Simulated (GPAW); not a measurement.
W:

```
W
1.0
    -1.58234    1.58234    1.58234
     1.58234   -1.58234    1.58234
     1.58234    1.58234   -1.58234
W
1
Cartesian
  0.0000 0.0000 0.0000
```

- Program: GPAW 26.7.0
- Task: relaxation of cell and atoms
- Functional: BLYP
- Potentials or basis: PAW data sets generated in the run's folder for this functional
- Cutoff: 600 eV
- Basis: pw
- k mesh: 12 × 12 × 12
- Occupations: fermi-dirac, width 0.05 eV
- Spin: no spin polarisation

At the start: pressure 14.3 GPa; volume 15.85 Å³/atom.

Problem. How do energy, volume and symmetry change on relaxing?

Solution. Over 6 steps the energy falls by 32.9 meV/atom and the volume is 16.60 Å³/atom (+4.8 %); space group Im-3m (No. 229, to 0.05 Å).

The path:
```
step  energy change (eV)  largest force (eV/Å)  pressure (GPa)  volume (Å³)
   1              0.0000                0.0000           14.30        15.85
   2             -0.0326                0.0000            1.39        16.53
   3             -0.0092                0.0000          -10.42        17.33
   4             -0.0177                0.0000           -8.46        17.18
   5             -0.0284                0.0000           -4.73        16.92
   6             -0.0329                0.0000            0.28        16.60
```

Final structure:
```
CELL_PARAMETERS angstrom
-1.60704 1.60704 1.60704
1.60704 -1.60704 1.60704
1.60704 1.60704 -1.60704
ATOMIC_POSITIONS crystal
W 0.00000 0.00000 0.00000
```

Caveat: the real-space grid changes only in steps as the cell moves.

The BLYP cell relaxation behind this took 38 s of wall time on one thread of Arm Neoverse V2. The host was shared with other jobs.
